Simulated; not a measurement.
TiB2 under changes of volume

One of the cells (8.552 Å³/atom); the others are scaled copies at fixed shape and fractional positions:

```
CELL_PARAMETERS angstrom
3.02920 0.00000 0.00000
-1.51460 2.62336 0.00000
0.00000 0.00000 3.22840
ATOMIC_POSITIONS crystal
Ti 0.00000 0.00000 0.00000
B 0.66667 0.33333 0.50000
B 0.33333 0.66667 0.50000
```

```yaml
Program: an electronic-structure code
Functional: r2SCAN
Potentials_or_basis: all-electron LAPW, scalar-relativistic
Cutoff: 281 eV (chosen from the basis error)
Basis_error_allowed: 0.002 eV/atom
k_mesh: 10 × 10 × 8
Occupations: fermi-dirac, width 0.05 eV
Spin: no spin polarisation
```

```tsv
volume (Å³/atom)	energy over the lowest point (meV/atom)	pressure (GPa)
8.039	?	?
8.210	9.25	10.2
8.381	1.59	4.3
8.552	0.00	-1.2
8.723	3.92	-6.1
8.894	12.88	-10.6
9.065	26.37	-14.6
```

What does the run at 8.039 Å³/atom give?

Energy over the lowest point 23.65 meV/atom; pressure 16.8 GPa.

Worked out: A Birch-Murnaghan fit of order 3 (a polynomial in V^(-2/3)) to the other rows has its minimum at 8.51 Å³/atom with B0 = V·E''(V) = 263 GPa and B' = 3.8 at fixed shape and positions, which overstates the stiffness. It gives 23.61 meV/atom at 8.039 Å³/atom, against the run's 23.65, and -dE/dV = 16.8 GPa, against 16.8.

Energies are extrapolated to zero smearing.

Time and hardware: 7 timed runs behind this (r2SCAN single point; inputs of 3 atoms) took 4.4 to 4.8 s of wall time each (median 4.5 s), on 2 threads of Arm Neoverse V2. Launch command: `dft run input.yaml --threads 2 --pin off --max-ram 8192MiB --backend cpu --events-out ev --progress --plain --runs-dir out`. The hosts were shared, and the program was a development build.
